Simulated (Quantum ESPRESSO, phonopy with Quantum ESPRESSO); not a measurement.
# NaI (Fm-3m): a volume series of phonon spectra

Wanted: mode Grüneisen parameters of NaI and a free-energy fit over volumes.

Experimental results on record:
- volume expansion coefficient 135 1e-6/K near room temperature (given in “Descriptors for thermal expansion in solids”, 2017, arXiv:1701.03966)

Method: DFT LDA, scalar-relativistic, plane waves, GBRV ultrasoft pseudopotentials, in Quantum ESPRESSO 7.5.

Report form: the programs' logs are mostly left out.

## Step 1: Set-up

The structure is cubic, space group Fm-3m (No. 225). The conventional cell has a = 6.473 Å, b = 6.473 Å, c = 6.473 Å, α = 90.00°, β = 90.00°, γ = 90.00°. Nearest to Na lie 6 I at 3.24 Å. Nearest to I lie 6 Na at 3.24 Å. Farther neighbours and most contacts between anions are not listed.

## Step 2: Probe on a coarse mesh

Before spending time, one coarse run tells the gap and the pressure of the starting cell.

File probe.in:

```
&control
   calculation = 'scf'
   prefix = 'x'
   outdir = './tmp'
   pseudo_dir = './pseudo'
   tprnfor = .true.
   tstress = .true.
   verbosity = 'high'
/
&system
   ibrav = 0
   nat = 2
   ntyp = 2
   ecutwfc = 45.0
   ecutrho = 270.0
   occupations = 'smearing'
   smearing = 'gaussian'
   degauss = 0.01
/
&electrons
   conv_thr = 1.0d-07
   mixing_beta = 0.7
   electron_maxstep = 100
/
ATOMIC_SPECIES
 Na     22.9898  Na.upf
 I     126.9045  I.upf
CELL_PARAMETERS angstrom
     0.000000000    3.236400000    3.236400000
     3.236400000    0.000000000    3.236400000
     3.236400000    3.236400000    0.000000000
ATOMIC_POSITIONS crystal
 Na     0.000000000   0.000000000   0.000000000
 I      0.500000000   0.500000000   0.500000000
K_POINTS automatic
 6 6 6 0 0 0
```

Run with:

```sh
$ OMP_NUM_THREADS=1 mpirun -n 8 pw.x -nk 8 -in probe.in > probe.out
```

It took 3.6 s on 8 MPI ranks of Arm Neoverse N1, shared host; 28 s of CPU time.

This step gave:

| Quantity | Value |
| --- | --- |
| volume per atom | 33.90 Å³ |
| pressure | -1.630 GPa |
| gap on the k-mesh | 3.326 eV |

The start is under -1.6 GPa at this level and looks like an insulator or semiconductor on this mesh.

## Step 3: Relaxation

Phonons are second derivatives about a minimum, so cell and atoms are relaxed first, inside the symmetry of the start.

File relax.in:

```
&control
   calculation = 'vc-relax'
   prefix = 'x'
   outdir = './tmp'
   pseudo_dir = './pseudo'
   tprnfor = .true.
   tstress = .true.
   forc_conv_thr = 2.0d-05
   etot_conv_thr = 1.0d-07
   nstep = 40
/
&system
   ibrav = 0
   nat = 2
   ntyp = 2
   ecutwfc = 45.0
   ecutrho = 270.0
   occupations = 'fixed'
   nbnd = 10
/
&electrons
   conv_thr = 1.0d-11
   mixing_beta = 0.7
   electron_maxstep = 100
/
&ions
/
&cell
   press_conv_thr = 0.1
/
ATOMIC_SPECIES
 Na     22.9898  Na.upf
 I     126.9045  I.upf
CELL_PARAMETERS angstrom
     0.000000000    3.236400000    3.236400000
     3.236400000    0.000000000    3.236400000
     3.236400000    3.236400000    0.000000000
ATOMIC_POSITIONS crystal
 Na     0.000000000   0.000000000   0.000000000
 I      0.500000000   0.500000000   0.500000000
K_POINTS automatic
 6 6 6 0 0 0
```

Run with:

```sh
$ OMP_NUM_THREADS=1 mpirun -n 8 pw.x -nk 8 -in relax.in > relax.out
```

The job ended after 23 s (8 MPI ranks).

The steps of the relaxation:

| step | energy less that of the first step (eV) | largest force (eV/Å) | volume (Å³) |
| --- | --- | --- | --- |
| 1 | 0.0000 | 0.0000 | 67.80 |
| 2 | -0.0056 | 0.0000 | 67.23 |
| 3 | -0.0129 | 0.0000 | 66.40 |
| 4 | -0.0224 | 0.0000 | 65.15 |
| 5 | -0.0320 | 0.0000 | 63.31 |
| 6 | -0.0354 | 0.0000 | 61.18 |
| 7 | -0.0354 | 0.0000 | 61.43 |
| 8 | -0.0354 | 0.0000 | 61.41 |
| 9 | -0.0345 | 0.0000 | 61.41 |

| conventional cell, symmetrised | before | after | change |
| --- | --- | --- | --- |
| a (Å) | 6.473 | 6.263 | -3.2 % |
| b (Å) | 6.473 | 6.263 | -3.2 % |
| c (Å) | 6.473 | 6.263 | -3.2 % |
| volume (Å³/atom) | 33.90 | 30.71 | -9.4 % |

The relaxed structure:

```
Na I
1.0
     0.00000    3.13146    3.13146
     3.13146    0.00000    3.13146
     3.13146    3.13146    0.00000
Na I
1 1
Cartesian
  0.0000 0.0000 0.0000
  3.1315 3.1315 3.1315
```

Numbers from this step:

| Item | Value |
| --- | --- |
| volume per atom | 30.71 Å³ |
| pressure | -0.002 GPa |
| gap on the k-mesh | 3.607 eV |

After the last step pw.x solved the final cell once more on a basis chosen for it, which moves the energy without moving the atoms.

## Step 4: Ground state at this cell

A tight ground state at this cell gives the energy of this member; its pressure is the stress at this cutoff, which can carry an offset from the finite basis.

File scf.in:

```
&control
   calculation = 'scf'
   prefix = 'x'
   outdir = './tmp'
   pseudo_dir = './pseudo'
   tprnfor = .true.
   tstress = .true.
/
&system
   ibrav = 0
   nat = 2
   ntyp = 2
   ecutwfc = 45.0
   ecutrho = 270.0
   occupations = 'fixed'
   nbnd = 10
/
&electrons
   conv_thr = 1.0d-12
   mixing_beta = 0.7
   electron_maxstep = 100
/
ATOMIC_SPECIES
 Na     22.9898  Na.upf
 I     126.9045  I.upf
CELL_PARAMETERS angstrom
     0.000000000    3.131459783    3.131459783
     3.131459783    0.000000000    3.131459783
     3.131459783    3.131459783    0.000000000
ATOMIC_POSITIONS crystal
 Na     0.000000000   0.000000000   0.000000000
 I      0.500000000   0.500000000   0.500000000
K_POINTS automatic
 6 6 6 0 0 0
```

Run with:

```sh
$ OMP_NUM_THREADS=1 mpirun -n 8 pw.x -nk 8 -in scf.in > scf.out
```

Elapsed: 4.1 s, on 8 MPI ranks.

On a basis chosen for the relaxed cell the pressure is -0.002 GPa, small enough for phonons.

## Step 5: Born charges and dielectric tensor

In a polar crystal the Born charges and ε∞ give the long-range dipole term that a finite supercell misses. They are those of this k-mesh and were not tested on a denser one; where the gap is small they converge slowly, and the LO modes with them.

File ph.in:

```
phonons
&inputph
   prefix = 'x'
   outdir = './tmp'
   fildyn = 'x.dyn'
   tr2_ph = 1.0d-18
   epsil = .true.
/
0.000000000 0.000000000 0.000000000
```

scf.in is that of step 4.

Run with:

```sh
$ OMP_NUM_THREADS=1 mpirun -n 8 ph.x -nk 8 -in ph.in > ph.out
```

It took 68 s on 8 MPI ranks.

Numbers from this step:

- Γ frequencies: -9.91, -9.91, -9.91, 130.0, 130.0, 130.0 cm⁻¹ (negative: imaginary)
- Γ symmetry: T_1u G_15 G_4- I, T_1u G_15 G_4- I, T_1u G_15 G_4- I, T_1u G_15 G_4- I, T_1u G_15 G_4- I, T_1u G_15 G_4- I

ε∞:

```
3.68 0.00 0.00
0.00 3.68 0.00
0.00 0.00 3.68
```

Born charge (rows field, columns displacement), before the sum rule (e), principal values of the symmetric part by kind of site:

| atom | atoms with these values | low | middle | high | mean |
| --- | --- | --- | --- | --- | --- |
| Na1 | 1 | 1.17 | 1.17 | 1.17 | 1.17 |
| I2 | 1 | -1.18 | -1.18 | -1.18 | -1.18 |

In full for I2:

```
-1.18  0.00  0.00
 0.00 -1.18  0.00
 0.00  0.00 -1.18
```

The Born charges sum to zero within 0.014 e; the rest is removed before use. Acoustic frequencies in this log differ from zero by the error of the sum rule, which ph.x does not impose.

## Step 6: Forces on a displaced cell

One atom (for the harmonic constants) or a pair of atoms (for the cubic ones) is moved by a few hundredths of an ångström; the forces on all atoms give a column of force constants. The threshold is tight because the forces are small.

System of this step: NaI. It takes space group Imm2 (No. 44, orthorhombic). The conventional cell has a = 8.857 Å, b = 12.526 Å, c = 8.857 Å, α = 90.00°, β = 90.00°, γ = 90.00°. Nearest to Na lie 6 I at 3.13 Å. Na has 6 I at 3.13 to 3.15 Å nearest. Nearest to Na lie 6 I at 3.12 to 3.13 Å. Nearest to I lie 6 Na at 3.12 to 3.15 Å. I has 6 Na at 3.13 Å nearest. Farther neighbours and most contacts between anions are not listed.

File disp-00002.in:

```
&control
   calculation = 'scf'
   prefix = 'x'
   outdir = './tmp'
   pseudo_dir = './pseudo'
   tprnfor = .true.
   disk_io = 'none'
/
&system
   ibrav = 0
   nat = 16
   ntyp = 2
   ecutwfc = 45.0
   ecutrho = 270.0
   occupations = 'fixed'
   nbnd = 66
/
&electrons
   conv_thr = 1.0d-11
   mixing_beta = 0.7
   electron_maxstep = 100
/
ATOMIC_SPECIES
 Na     22.9898  Na.upf
 I     126.9045  I.upf
CELL_PARAMETERS angstrom
     0.000000000    6.262919566    6.262919566
     6.262919566    0.000000000    6.262919566
     6.262919566    6.262919566    0.000000000
ATOMIC_POSITIONS crystal
 Na     0.000000000   0.000000000   0.000000000
 Na     0.500000000   0.000000000   0.000000000
 Na     0.000000000   0.500000000   0.000000000
 Na     0.500000000   0.500000000   0.000000000
 Na     0.000000000   0.000000000   0.500000000
 Na     0.500000000   0.000000000   0.500000000
 Na     0.000000000   0.500000000   0.500000000
 Na     0.500000000   0.500000000   0.500000000
 I      0.252258074   0.250000000   0.250000000
 I      0.750000000   0.250000000   0.250000000
 I      0.250000000   0.750000000   0.250000000
 I      0.750000000   0.750000000   0.250000000
 I      0.250000000   0.250000000   0.750000000
 I      0.750000000   0.250000000   0.750000000
 I      0.250000000   0.750000000   0.750000000
 I      0.750000000   0.750000000   0.750000000
K_POINTS automatic
 3 3 3 0 0 0
```

Run with:

```sh
$ OMP_NUM_THREADS=1 mpirun -n 4 pw.x -nk 4 -in disp-00002.in > disp-00002.out
```

Wall time 3.3 min (4 MPI ranks).

At this level the gap is 3.61 eV on the k-mesh of the self-consistent run, which can miss the band edges.

## Step 7: Forces on a displaced cell

disp-00001.in, as its differences from disp-00002.in of step 6:

```diff
@@ -30,3 +30,3 @@
 ATOMIC_POSITIONS crystal
- Na     0.000000000   0.000000000   0.000000000
+ Na     0.002258074   0.000000000   0.000000000
  Na     0.500000000   0.000000000   0.000000000
@@ -38,3 +38,3 @@
  Na     0.500000000   0.500000000   0.500000000
- I      0.252258074   0.250000000   0.250000000
+ I      0.250000000   0.250000000   0.250000000
  I      0.750000000   0.250000000   0.250000000
```

Run with:

```sh
$ OMP_NUM_THREADS=1 mpirun -n 4 pw.x -nk 4 -in disp-00001.in > disp-00001.out
```

Elapsed: 3.5 min, on 4 MPI ranks; 14 min of CPU time.

## Step 8: Lattice dynamics at this volume, V/V0 1

This step: DFT LDA, scalar-relativistic, plane waves, GBRV ultrasoft pseudopotentials (phonopy with Quantum ESPRESSO 4.10.0 / 7.5).

Wall time 3.5 min (8 threads); 27 min of CPU time.

This step gave:

```
point group                              : m-3m
highest frequency                        : 181.3 cm⁻¹
Debye temperature from the second moment : 202 K
lowest frequency on the path             : 0 cm⁻¹
zero-point energy                        : 0.03642 eV/cell
Γ frequencies                            : 0, 0, 0, 131.7, 131.7, 131.7 cm⁻¹ (negative: imaginary)
```

Phonopy, LO-TO term from ph.x's tensors. Phonon branches along the path, in cm⁻¹:

| point | branch 1 | branch 2 | branch 3 | branch 4 | branch 5 | branch 6 |
| --- | --- | --- | --- | --- | --- | --- |
| Γ | 0 | 0 | 0 | 132 | 132 | 181 |
| halfway | 29 | 29 | 72 | 139 | 139 | 157 |
| X | 37 | 37 | 56 | 136 | 136 | 142 |
| halfway | 39 | 46 | 55 | 134 | 139 | 143 |
| U | 46 | 52 | 62 | 130 | 145 | 146 |
| jump to K | 46 | 52 | 62 | 130 | 145 | 146 |
| halfway | 33 | 52 | 67 | 121 | 142 | 172 |
| Γ | 0 | 0 | 0 | 132 | 132 | 181 |
| halfway | 40 | 40 | 57 | 129 | 129 | 181 |
| L | 57 | 57 | 81 | 126 | 126 | 181 |
| halfway | 53 | 54 | 72 | 127 | 136 | 165 |
| W | 48 | 48 | 66 | 133 | 143 | 143 |
| halfway | 40 | 53 | 54 | 135 | 139 | 144 |
| X | 37 | 37 | 56 | 136 | 136 | 142 |

Harmonic. Thermo, by row:

| T (K) | F_vib (meV/atom) | S (J/mol-atom/K) | C_V (J/mol-atom/K) |
| --- | --- | --- | --- |
| 0 | 18.21 | 0 | 0 |
| 50 | 16.3 | 10 | 13.89 |
| 100 | 7.8 | 22.2 | 20.71 |
| 150 | -6.12 | 31.07 | 22.86 |
| 200 | -24.04 | 37.79 | 23.73 |
| 250 | -45.05 | 43.13 | 24.15 |
| 300 | -68.58 | 47.56 | 24.39 |
| 350 | -94.23 | 51.33 | 24.53 |
| 400 | -121.7 | 54.61 | 24.62 |
| 450 | -150.8 | 57.51 | 24.69 |
| 500 | -181.3 | 60.12 | 24.74 |
| 550 | -213 | 62.48 | 24.77 |
| 600 | -246 | 64.63 | 24.8 |
| 650 | -280 | 66.62 | 24.82 |
| 700 | -315 | 68.46 | 24.83 |
| 750 | -350.9 | 70.17 | 24.85 |
| 800 | -387.7 | 71.78 | 24.86 |
| 850 | -425.3 | 73.28 | 24.87 |
| 900 | -463.6 | 74.71 | 24.88 |
| 950 | -502.7 | 76.05 | 24.88 |
| 1000 | -542.5 | 77.33 | 24.89 |

Phonopy on the run's constants, 15x15x15 mesh, Gaussian sigma 2.0 cm⁻¹. Table of modes by wavenumber; read off at these points; values in 1/cm⁻¹/cell:

| wavenumber (cm⁻¹) | I | Na |
| --- | --- | --- |
| -5.0 | 8.5e-6 | 0 |
| 0.0 | 1.5e-4 | 2.7e-5 |
| 5.0 | 8.3e-5 | 1.5e-5 |
| 10.0 | 0.00126 | 2.2e-4 |
| 15.0 | 0.00204 | 3.5e-4 |
| 20.0 | 0.00510 | 8.3e-4 |
| 25.0 | 0.00874 | 0.00135 |
| 30.0 | 0.0160 | 0.00237 |
| 35.0 | 0.0319 | 0.00482 |
| 40.0 | 0.0528 | 0.00775 |
| 45.0 | 0.0625 | 0.00806 |
| 50.0 | 0.0749 | 0.00774 |
| 55.0 | 0.109 | 0.00656 |
| 60.0 | 0.0357 | 0.00232 |
| 65.0 | 0.0368 | 0.00241 |
| 70.0 | 0.0603 | 0.00268 |
| 71.9 | 0.0672 | 0.00258 |
| 75.0 | 0.0469 | 0.00134 |
| 80.0 | 0.00775 | 1.5e-4 |
| 85.0 | 1.3e-4 | 0 |
| 90.0 | 0 | 0 |
| 95.0 | 0 | 0 |
| 100.0 | 0 | 0 |
| 105.0 | 0 | 0 |
| 110.0 | 0 | 0 |
| 115.0 | 1.5e-6 | 1.9e-4 |
| 120.0 | 3.7e-4 | 0.0164 |
| 125.0 | 0.00373 | 0.0747 |
| 127.8 | 0.00637 | 0.0881 |
| 130.0 | 0.00791 | 0.0857 |
| 135.0 | 0.0111 | 0.0836 |
| 138.2 | 0.0125 | 0.0843 |
| 140.0 | 0.0117 | 0.0775 |
| 145.0 | 0.00644 | 0.0450 |
| 150.0 | 0.00163 | 0.0217 |
| 155.0 | 0.00106 | 0.0248 |
| 160.0 | 7.3e-4 | 0.0242 |
| 165.0 | 6.3e-4 | 0.0222 |
| 170.0 | 9.6e-4 | 0.0280 |
| 175.0 | 0.00137 | 0.0278 |
| 180.0 | 0.00132 | 0.0195 |
| 185.0 | 5.0e-5 | 7.4e-4 |
| 190.0 | 0 | 0 |

No LO-TO term. The modes at Γ (shares of kinetic energy by element, %):

| mode | frequency (cm⁻¹) | symmetry | Na % | I % |
| --- | --- | --- | --- | --- |
| 1 | 0.0 | T1u | 15 | 85 |
| 2 | 0.0 | T1u | 15 | 85 |
| 3 | 0.0 | T1u | 15 | 85 |
| 4 | 131.7 | T1u | 85 | 15 |
| 5 | 131.7 | T1u | 85 | 15 |
| 6 | 131.7 | T1u | 85 | 15 |

Displacements in mode 6 (131.7 cm⁻¹), the largest set to 1:
```
Na1  1.00  0.00  0.00
I2  -0.18  0.00  0.00
```

No mode is imaginary beyond numerical noise along the path.

The time given is that of the 2 pw.x runs on displaced cells behind this step.

The supercell is 7.2 Å across at its narrowest and was not tested against a larger one: only its own wavevectors are exact, and acoustic branches between them, with the entropy at low temperature, can be off.

## Step 9: Ground state at this cell, V/V0 1.015

This step: DFT LDA, scalar-relativistic, plane waves, GBRV ultrasoft pseudopotentials (Quantum ESPRESSO 7.5).

System of this step: NaI. It takes space group Fm-3m (No. 225, cubic). The conventional cell has a = 6.294 Å, b = 6.294 Å, c = 6.294 Å, α = 90.00°, β = 90.00°, γ = 90.00°. Na has 6 I at 3.15 Å nearest. I has 6 Na at 3.15 Å nearest. Farther neighbours and most contacts between anions are not listed.

scf.in, as its differences from that of step 5:

```diff
@@ -26,5 +26,5 @@
 CELL_PARAMETERS angstrom
-     0.000000000    3.131459783    3.131459783
-     3.131459783    0.000000000    3.131459783
-     3.131459783    3.131459783    0.000000000
+     0.000000000    3.147039441    3.147039441
+     3.147039441    0.000000000    3.147039441
+     3.147039441    3.147039441    0.000000000
 ATOMIC_POSITIONS crystal
```

Run with:

```sh
$ OMP_NUM_THREADS=1 mpirun -n 8 pw.x -nk 8 -in scf.in > scf.out
```

The job ended after 4.2 s (8 MPI ranks; 32 s of CPU time).

At this level the gap is 3.56 eV on the k-mesh of the self-consistent run, which can miss the band edges.

## Step 10: Zone-centre response

ph.in is that of step 5.

scf.in is that of step 9.

Run with:

```sh
$ OMP_NUM_THREADS=1 mpirun -n 8 ph.x -nk 8 -in ph.in > ph.out
```

The job ended after 69 s (8 MPI ranks; 9.1 min of CPU time).

The Born charges sum to zero within 0.013 e; the rest is removed before use. Acoustic frequencies in this log differ from zero by the error of the sum rule, which ph.x does not impose.

## Step 11: Forces on a displaced cell

System of this step: NaI. The structure is orthorhombic, space group Imm2 (No. 44). Conventional cell: a = 8.901 Å, b = 12.588 Å, c = 8.901 Å, α = 90.00°, β = 90.00°, γ = 90.00°. Nearest to Na lie 6 I at 3.13 to 3.16 Å. Nearest to Na lie 6 I at 3.15 Å. Na has 6 I at 3.15 Å nearest. Nearest to I lie 6 Na at 3.15 Å. Farther neighbours and most contacts between anions are not listed.

disp-00001.in, as its differences from that of step 7:

```diff
@@ -26,7 +26,7 @@
 CELL_PARAMETERS angstrom
-     0.000000000    6.262919566    6.262919566
-     6.262919566    0.000000000    6.262919566
-     6.262919566    6.262919566    0.000000000
+     0.000000000    6.294078883    6.294078883
+     6.294078883    0.000000000    6.294078883
+     6.294078883    6.294078883    0.000000000
 ATOMIC_POSITIONS crystal
- Na     0.002258074   0.000000000   0.000000000
+ Na     0.002246895   0.000000000   0.000000000
  Na     0.500000000   0.000000000   0.000000000
```

Run with:

```sh
$ OMP_NUM_THREADS=1 mpirun -n 4 pw.x -nk 4 -in disp-00001.in > disp-00001.out
```

Wall time 3.7 min (4 MPI ranks); 15 min of CPU time.

## Step 12: Phonons, V/V0 1.015

This step: DFT LDA, scalar-relativistic, plane waves, GBRV ultrasoft pseudopotentials (phonopy with Quantum ESPRESSO 4.10.0 / 7.5).

The job ended after 3.7 min (8 threads).

Phonopy, LO-TO term from ph.x's tensors. Phonon branches along the path, in cm⁻¹:

| point | branch 1 | branch 2 | branch 3 | branch 4 | branch 5 | branch 6 |
| --- | --- | --- | --- | --- | --- | --- |
| Γ | 0 | 0 | 0 | 127 | 127 | 178 |
| halfway | 29 | 29 | 70 | 134 | 134 | 154 |
| X | 37 | 37 | 57 | 131 | 131 | 137 |
| halfway | 39 | 46 | 56 | 130 | 134 | 138 |
| U | 45 | 52 | 61 | 125 | 140 | 142 |
| jump to K | 45 | 52 | 61 | 125 | 140 | 142 |
| halfway | 33 | 50 | 65 | 116 | 138 | 169 |
| Γ | 0 | 0 | 0 | 127 | 127 | 178 |
| halfway | 39 | 39 | 56 | 124 | 124 | 178 |
| L | 55 | 55 | 79 | 122 | 122 | 178 |
| halfway | 52 | 53 | 71 | 123 | 131 | 161 |
| W | 48 | 48 | 64 | 129 | 138 | 138 |
| halfway | 40 | 52 | 54 | 130 | 134 | 138 |
| X | 37 | 37 | 57 | 131 | 131 | 137 |

No mode is imaginary beyond numerical noise along the path. The highest zone-centre mode (no LO–TO term) moved by -3.8 % for a volume change of +1.5 %.

The time given is that of the 2 pw.x runs on displaced cells behind this step.

## Step 13: Self-consistent run, V/V0 0.985

This step: DFT LDA, scalar-relativistic, plane waves, GBRV ultrasoft pseudopotentials (Quantum ESPRESSO 7.5).

System of this step: NaI. Symmetry: Fm-3m, No. 225, cubic system. The conventional cell has a = 6.231 Å, b = 6.231 Å, c = 6.231 Å, α = 90.00°, β = 90.00°, γ = 90.00°. Nearest to Na lie 6 I at 3.12 Å. Nearest to I lie 6 Na at 3.12 Å. Farther neighbours and most contacts between anions are not listed.

scf.in, as its differences from that of step 10:

```diff
@@ -26,5 +26,5 @@
 CELL_PARAMETERS angstrom
-     0.000000000    3.147039441    3.147039441
-     3.147039441    0.000000000    3.147039441
-     3.147039441    3.147039441    0.000000000
+     0.000000000    3.115723539    3.115723539
+     3.115723539    0.000000000    3.115723539
+     3.115723539    3.115723539    0.000000000
 ATOMIC_POSITIONS crystal
```

Run with:

```sh
$ OMP_NUM_THREADS=1 mpirun -n 8 pw.x -nk 8 -in scf.in > scf.out
```

Run time: 4.1 s. Hardware: 8 MPI ranks; 32 s of CPU time.

The run ends at a pressure of 0.33 GPa.

## Step 14: Born charges and dielectric tensor

ph.in is that of step 10.

scf.in is that of step 13.

Run with:

```sh
$ OMP_NUM_THREADS=1 mpirun -n 8 ph.x -nk 8 -in ph.in > ph.out
```

Wall time 67 s (8 MPI ranks); 8.9 min of CPU time.

The Born charges sum to zero within 0.014 e; the rest is removed before use. Acoustic frequencies in this log differ from zero by the error of the sum rule, which ph.x does not impose.

## Step 15: A displaced supercell

System of this step: NaI. The structure is orthorhombic, space group Imm2 (No. 44). The conventional cell has a = 8.813 Å, b = 12.463 Å, c = 8.813 Å, α = 90.00°, β = 90.00°, γ = 90.00°. Nearest to Na lie 6 I at 3.10 to 3.13 Å. Na has 6 I at 3.12 Å nearest. Nearest to Na lie 6 I at 3.12 Å. Nearest to I lie 6 Na at 3.12 Å. Farther neighbours and most contacts between anions are not listed.

disp-00001.in, as its differences from that of step 11:

```diff
@@ -26,7 +26,7 @@
 CELL_PARAMETERS angstrom
-     0.000000000    6.294078883    6.294078883
-     6.294078883    0.000000000    6.294078883
-     6.294078883    6.294078883    0.000000000
+     0.000000000    6.231447077    6.231447077
+     6.231447077    0.000000000    6.231447077
+     6.231447077    6.231447077    0.000000000
 ATOMIC_POSITIONS crystal
- Na     0.002246895   0.000000000   0.000000000
+ Na     0.002269479   0.000000000   0.000000000
  Na     0.500000000   0.000000000   0.000000000
```

Run with:

```sh
$ OMP_NUM_THREADS=1 mpirun -n 4 pw.x -nk 4 -in disp-00001.in > disp-00001.out
```

Wall time 3.4 min (4 MPI ranks); 13 min of CPU time.

(Continued in part 2 of 2.)

[Logs are printed without paths, hosts, clocks, repeated set-up lines and the standing remarks that a program may print on its own settings, such as how far it seeks lower states.]

[Hosts, paths, dates, database ids (printed as entryN), source tags and the programs' standing remarks are cut or masked in the printed files.]

[A step with changed settings may run another functional than the one named; its input shows which.]

[Of the runs on displaced cells, only some may be shown.]
